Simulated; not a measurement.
Crystal: InRh.

```
In Rh
1.0
     3.19600    0.00000    0.00000
     0.00000    3.19600    0.00000
     0.00000    0.00000    3.19600
In Rh
1 1
Direct
  0.50000 0.50000 0.50000
  0.00000 0.00000 0.00000
```

- Program: an electronic-structure code
- Task: single point
- Functional: PBE
- Potentials or basis: all-electron LAPW, scalar-relativistic
- Cutoff: 263 eV (chosen from the basis error)
- Basis error allowed: 0.001 eV/atom
- k mesh: 8 × 8 × 8
- Occupations: fermi-dirac, width 0.05 eV
- Spin: no spin polarisation

On this cell: pressure 6.3 GPa; largest force zero by symmetry; band gap on the k mesh none (metal or under the smearing width).

The same run follows on a disturbed copy (atoms moved at random, drawn with an rms of 0.05 Å):

```xyz
2
Lattice="3.1960 0.0000 0.0000 0.0000 3.1960 0.0000 0.0000 0.0000 3.1960" Properties=species:S:1:pos:R:3 pbc="T T T"
In    1.5309    1.5799    1.5495
Rh   -0.0105   -0.0420   -0.0174
```

Question: What changes?

Answer: The energy (extrapolated to zero smearing) moves by +7.9 meV/atom; pressure 6.7 GPa; largest force 0.461 eV/Å; band gap on the k mesh none (metal or under the smearing width).

Forces in eV/Å, atoms in the order of the input:
```
In   0.377 -0.161  0.209
Rh  -0.377  0.161 -0.209
```

Stress tensor (GPa, compression positive):
```
 6.54 -0.20  0.25
-0.20  6.74 -0.11
 0.25 -0.11  6.71
```

Timing: of two timed runs behind this (PBE single point; inputs of 2 atoms), the shorter took 10 s of wall time and the longer 1.9 min, on one thread of Arm Neoverse V2. Launch command: `dft run input.yaml --threads 1 --pin off --max-ram 3072MiB --backend cpu --events-out ev --progress --plain --runs-dir out`. The hosts were shared, and the program was a development build.
